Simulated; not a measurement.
# NMR crystallography of ZrO2 with Nb replacing Zr: given against relaxed positions

Start: a supercell of ZrO2 (fluorite type, Fm-3m) built from a COD entry (the entry's cell lengths or inner coordinates differ somewhat from later room-temperature determinations), with all atoms left at the host's positions.

Space group Fm-3m (No. 225); a = 10.1400 Å.

| site | Wyckoff | site symmetry | x | y | z |
| --- | --- | --- | --- | --- | --- |
| Nb | 4a | m-3m | 0.0000 | 0.0000 | 0.0000 |
| Zr2 | 24d | m.mm | 0.2500 | 0.2500 | 0.0000 |
| Zr8 | 4b | m-3m | 0.5000 | 0.5000 | 0.5000 |
| O9 | 32f | .3m | 0.1250 | 0.1250 | 0.1250 |
| O12 | 32f | .3m | 0.6250 | 0.3750 | 0.3750 |

One atom of each set is listed; the run and its k-mesh use a cell of 24 atoms with edges of 7.17, 7.17, 7.17 Å.

All values are calculated (DFT, PBE, plane waves and PAW, scalar-relativistic, collinear spin, 420 eV cutoff, Γ-centred 3×3×3 k-points, Fermi–Dirac smearing 0.01 eV), not measured. Start moments as typed (μB): 1 on each Nb, none on the rest.

The largest force at the start is 0.43 eV/Å. Relaxing the ions at fixed cell moves them by 0.021 Å at most (atom 11, O) and 0.013 Å rms. End positions:

Nb (0.0000, 0.0000, 0.0000)
Zr2 (0.2500, 0.2500, 0.0000)
Zr8 (0.5000, 0.5000, 0.5000)
O9 (0.1238, 0.1238, 0.1238)
O12 (0.6254, 0.3746, 0.3746)

```csv
site,moved (Å),first shell before,first shell after,V_zz before (10²¹ V/m²),η before
Nb,0.000,8 O at 2.20 Å,8 O at 2.17 Å,0.00,–
Zr2,0.000,8 O at 2.20 Å,8 O at 2.19–2.20 Å,0.36,0.12
O9,0.021,"1 Nb at 2.20 Å, 3 Zr at 2.20 Å","1 Nb at 2.17 Å, 3 Zr at 2.20 Å",1.57,0.00
O12,0.007,4 Zr at 2.20 Å,4 Zr at 2.19–2.20 Å,0.15,0.00
```

Question: What are V_zz and η after the relaxation?

Answer: 

```json
{"site": "Nb", "V_zz after": "0.00", "η after": "–", "change of V_zz": "0.00"}
{"site": "Zr2", "V_zz after": "0.66", "η after": "0.19", "change of V_zz": "+0.30"}
{"site": "O9", "V_zz after": "1.37", "η after": "0.00", "change of V_zz": "-0.20"}
{"site": "O12", "V_zz after": "0.33", "η after": "0.00", "change of V_zz": "+0.18"}
```

The largest change of V_zz is on Zr2, from 0.36 to 0.66. On Zr2 V_xx and V_yy change places (or their axes turn by over 50°), so the two values of η hide a larger change. Other sites without a gradient aren't listed.

The defect repeats with the cell of 24 atoms, so it feels its images: sites between two images don't show the values beside a lone defect, and zeros or small values of η there can come from the images' arrangement. This high-symmetry form of ZrO2 is unstable when cold, to shifts of the oxygen columns, towards the tetragonal form. The symmetry of the cell holds that distortion back, wholly or in part, and it would change the field gradients, the more the larger the distortion. The defect cell has no gap above 0.1 eV on its mesh, so the values can hang on the smearing and the k-mesh. Without spin–orbit coupling (the program notes it for Nb and Zr) the gradients can shift by some per cent, and by up to a factor of two, as the program warns.
Before: The cell keeps the host's lattice, where the PBE pressure is 5 GPa. The neighbours have not yet relaxed around the defect (largest force 0.43 eV/Å), so a real crystal will differ.
After: The relaxation keeps the site symmetry m-3m of the start, so the impurity can't leave its site; a distortion that would localise the partly filled state isn't explored.

Timing: of two timed runs behind this (inputs of 24 atoms), the shorter needed 45 s of wall time and the longer 76 s, on one thread of Arm Neoverse V1. Launch command: `dft run input.yaml --threads 1 --pin off --max-ram 3072MiB --backend cpu --events-out ev --progress --plain --runs-dir out`. The machines were shared, so the times are rough. The program was a development build.
